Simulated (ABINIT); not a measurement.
BaF2 (Frankdicksonite):

```xyz
3
Lattice="0.0000 3.1000 3.1000 3.1000 0.0000 3.1000 3.1000 3.1000 0.0000" Properties=species:S:1:pos:R:3 pbc="T T T"
Ba    0.0000    0.0000    0.0000
F     4.6501    4.6501    4.6501
F     1.5500    1.5500    1.5500
```

Base run:

| Item | Value |
| --- | --- |
| Program | ABINIT 10.8.3 (patched build) |
| Functional | r2SCAN |
| Potentials or basis | PseudoDojo NC SR PBE v0.4.1 standard |
| Cutoff | 1361 eV |
| k mesh | 6 × 6 × 6 |
| Occupations | fermi-dirac, width 0.05 eV |
| Spin | no spin polarisation |

Its results: band gap on the k mesh 7.23 eV, indirect (least direct gap 7.30 eV); pressure -0.2 GPa.

Task: The run is repeated on the same cell with these changes: potentials or basis from PseudoDojo NC SR PBE v0.4.1 standard to JTH PAW PBE v2.0; cutoff from 1361 eV to 762 eV. What comes out?

Result: Band gap on the k mesh 7.37 eV, indirect (least direct gap 7.44 eV); pressure 0.2 GPa.

Caveats: spin-orbit coupling is left out, which moves the levels of the heavy elements; this set's barium file shifts pressures by 1 GPa against other sets (some runs); a meta-GGA on potentials with a model core is unreliable (some runs); this release of the barium file is off (some runs); the potentials were made for another functional, which shifts forces and pressure (some runs); this set's barium file shifts pressures by 1.5 GPa and gaps by 0.1 eV against other sets (some runs).

Time and hardware: of two timed runs behind this (r2SCAN band structure; inputs of 3 atoms), the shorter took 85 s of wall time and the longer 9.5 min, on 4 MPI ranks of Arm Neoverse V1. Launch command: `mpirun --bind-to none -np 4 abinit run.abi > log 2>&1`. The hosts were shared with other jobs, which can slow a run.
